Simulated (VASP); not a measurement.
# BaO, response to an epitaxial strain: which settings are enough?

BaO, Fm-3m (no. 225), 8 atoms in the cell. PBE, relaxations at fixed in-plane lattice; PAW potentials Ba_sv, O (PBE set). VASP 6.6.1.

Wanted: D ln c / d ln a, c relaxed at each in-plane lattice within 0.03 d ln c / d ln a; biaxial modulus within 3 %.

The series start from Cutoff ENCUT (eV): 550; k mesh: 4 × 4 × 4; EDIFFG: -0.002; Largest in-plane strain: 0.02. Each series keeps the choices made before it, and each single choice may use up half of a tolerance. Times cover all steps of a run.

## Cutoff ENCUT (eV)

| Cutoff ENCUT (eV) | D ln c / d ln a, c relaxed at each in-plane lattice (d ln c / d ln a) | Biaxial modulus (GPa) |
|---|---|---|
| 350 | -0.521 | 199.4 |
| 400 | -0.625 | 161.7 |
| 450 | -0.679 | 143.5 |
| 500 | -0.692 | 136.4 |
| 550 | -0.695 | 134.9 |
| 600 | -0.693 | 135.4 |
| 700 (reference) | -0.683 | 136.3 |

## k mesh

| k mesh | D ln c / d ln a, c relaxed at each in-plane lattice (d ln c / d ln a) | Biaxial modulus (GPa) | Time (s) |
|---|---|---|---|
| 2 × 2 × 2 | -0.674 | 135.6 | 413 |
| 3 × 3 × 3 | -0.688 | 136.6 | 445 |
| 4 × 4 × 4 | -0.692 | 136.4 | 773 |
| 6 × 6 × 6 (reference) | -0.693 | 136.3 | 1440 |

## Question

The rows run from the loosest to the tightest. For each series: choose the loosest value from which every tighter one stays within half of the tolerance.

## Answer

- Cutoff ENCUT (eV): 500
- k mesh: 3 × 3 × 3

## All choices together

| Input | D ln c / d ln a, c relaxed at each in-plane lattice (d ln c / d ln a) | Biaxial modulus (GPa) |
|---|---|---|
| only the atoms relax, so c stays (naive) | 0.000 | 164.3 |
| chosen settings | -0.688 | 136.6 |
| reference settings throughout | -0.694 | 135.8 |

The chosen settings stay within the tolerance of the reference run, but the reference itself isn't shown to be converged in: EDIFFG.

## The input

INCAR.step1:
```
PREC     = Accurate       # precision mode
ENCUT    = 500            # plane-wave cutoff, eV
EDIFF    = 1E-8           # SCF threshold, eV
ISMEAR   = 0              # smearing method
SIGMA    = 0.05           # smearing width, eV
LREAL    = False          # projectors in reciprocal space
LASPH    = True           # aspherical terms in the spheres
NELM     = 100            # most SCF steps
ALGO     = Normal         # electronic algorithm
LWAVE    = False          # write WAVECAR
LCHARG   = False          # write CHGCAR
IBRION   = 2              # ionic algorithm
NSW      = 60             # ionic steps
ISIF     = 3              # what is computed and relaxed
EDIFFG   = -0.002         # ionic threshold
POTIM    = 0.5            # step
KPAR     = 4             
```

INCAR.step2, as INCAR.step1 but for:
```
+ LATTICE_CONSTRAINTS = .FALSE. .FALSE. .TRUE.
```

KPOINTS:
```
Automatic mesh
0
Gamma
  3 3 3
  0 0 0
```

POSCAR.step1:
```
BaO
1.0
    5.5000000000      0.0000000000      0.0000000000
    0.0000000000      5.5000000000      0.0000000000
    0.0000000000      0.0000000000      5.5000000000
Ba O
4 4
Direct
    0.0000000000      0.0000000000      0.0000000000
    0.0000000000      0.5000000000      0.5000000000
    0.5000000000      0.0000000000      0.5000000000
    0.5000000000      0.5000000000      0.0000000000
    0.5000000000      0.0000000000      0.0000000000
    0.5000000000      0.5000000000      0.5000000000
    0.0000000000      0.0000000000      0.5000000000
    0.0000000000      0.5000000000      0.0000000000
```

POSCAR.step2:
```
BaO
1.0
    5.6130721950      0.0000000000      0.0000000000
    0.0000000000      5.6130721950      0.0000000000
    0.0000000000      0.0000000000      5.6130721950
Ba O
4 4
Direct
    0.0000000000      0.0000000000      0.0000000000
    0.0000000000      0.5000000000      0.5000000000
    0.5000000000      0.0000000000      0.5000000000
    0.5000000000      0.5000000000      0.0000000000
    0.5000000000      0.0000000000      0.0000000000
    0.5000000000      0.5000000000      0.5000000000
    0.0000000000      0.0000000000      0.5000000000
    0.0000000000      0.5000000000      0.0000000000
```

POSCAR.step4:
```
BaO
1.0
    5.5008107511      0.0000000000      0.0000000000
    0.0000000000      5.5008107511      0.0000000000
    0.0000000000      0.0000000000      5.6130721950
Ba O
4 4
Direct
    0.0000000000      0.0000000000      0.0000000000
    0.0000000000      0.5000000000      0.5000000000
    0.5000000000      0.0000000000      0.5000000000
    0.5000000000      0.5000000000      0.0000000000
    0.5000000000      0.0000000000      0.0000000000
    0.5000000000      0.5000000000      0.5000000000
    0.0000000000      0.0000000000      0.5000000000
    0.0000000000      0.5000000000      0.0000000000
```

POSCAR.step6:
```
BaO
1.0
    5.5569414730      0.0000000000      0.0000000000
    0.0000000000      5.5569414730      0.0000000000
    0.0000000000      0.0000000000      5.6130721950
Ba O
4 4
Direct
    0.0000000000      0.0000000000      0.0000000000
    0.0000000000      0.5000000000      0.5000000000
    0.5000000000      0.0000000000      0.5000000000
    0.5000000000      0.5000000000      0.0000000000
    0.5000000000      0.0000000000      0.0000000000
    0.5000000000      0.5000000000      0.5000000000
    0.0000000000      0.0000000000      0.5000000000
    0.0000000000      0.5000000000      0.0000000000
```

POSCAR.step8:
```
BaO
1.0
    5.6692029169      0.0000000000      0.0000000000
    0.0000000000      5.6692029169      0.0000000000
    0.0000000000      0.0000000000      5.6130721950
Ba O
4 4
Direct
    0.0000000000      0.0000000000      0.0000000000
    0.0000000000      0.5000000000      0.5000000000
    0.5000000000      0.0000000000      0.5000000000
    0.5000000000      0.5000000000      0.0000000000
    0.5000000000      0.0000000000      0.0000000000
    0.5000000000      0.5000000000      0.5000000000
    0.0000000000      0.0000000000      0.5000000000
    0.0000000000      0.5000000000      0.0000000000
```

POSCAR.step10:
```
BaO
1.0
    5.7253336389      0.0000000000      0.0000000000
    0.0000000000      5.7253336389      0.0000000000
    0.0000000000      0.0000000000      5.6130721950
Ba O
4 4
Direct
    0.0000000000      0.0000000000      0.0000000000
    0.0000000000      0.5000000000      0.5000000000
    0.5000000000      0.0000000000      0.5000000000
    0.5000000000      0.5000000000      0.0000000000
    0.5000000000      0.0000000000      0.0000000000
    0.5000000000      0.5000000000      0.5000000000
    0.0000000000      0.0000000000      0.5000000000
    0.0000000000      0.5000000000      0.0000000000
```

Commands (each step's output is kept before the next begins):
```
cat potpaw_PBE.64/Ba_sv/POTCAR potpaw_PBE.64/O/POTCAR > POTCAR
cp INCAR.step1 INCAR
cp POSCAR.step1 POSCAR
mpirun -np 4 vasp_std > vasp.out
# POSCAR: the relaxed cell with a and b scaled by 1
cp INCAR.step2 INCAR
cp POSCAR.step2 POSCAR
mpirun -np 4 vasp_std > vasp.out
cp CONTCAR POSCAR
mpirun -np 4 vasp_std > vasp.out
# POSCAR: the relaxed cell with a and b scaled by 0.98
cp POSCAR.step4 POSCAR
mpirun -np 4 vasp_std > vasp.out
cp CONTCAR POSCAR
mpirun -np 4 vasp_std > vasp.out
# POSCAR: the relaxed cell with a and b scaled by 0.99
cp POSCAR.step6 POSCAR
mpirun -np 4 vasp_std > vasp.out
cp CONTCAR POSCAR
mpirun -np 4 vasp_std > vasp.out
# POSCAR: the relaxed cell with a and b scaled by 1.01
cp POSCAR.step8 POSCAR
mpirun -np 4 vasp_std > vasp.out
cp CONTCAR POSCAR
mpirun -np 4 vasp_std > vasp.out
# POSCAR: the relaxed cell with a and b scaled by 1.02
cp POSCAR.step10 POSCAR
mpirun -np 4 vasp_std > vasp.out
cp CONTCAR POSCAR
mpirun -np 4 vasp_std > vasp.out
```

The chosen input took VASP 6.6.1 445 s on 4 cores (Intel Xeon Platinum 8259CL @ 2.50GHz (Skylake/Cascade Lake)), a shared host.

## An input that fails: the whole cell relaxes, so the strain is gone

It runs to its end, but against the unchanged starting input it is off by 0.697 d ln c / d ln a in the D ln c / d ln a, c relaxed at each in-plane lattice, 100 % in the biaxial modulus.

Changes against the starting input:
```
(steps 2 and 3 and 4 and 5 and 6 and 7 and 8 and 9 and 10 and 11)
- LATTICE_CONSTRAINTS = .FALSE. .FALSE. .TRUE.
```
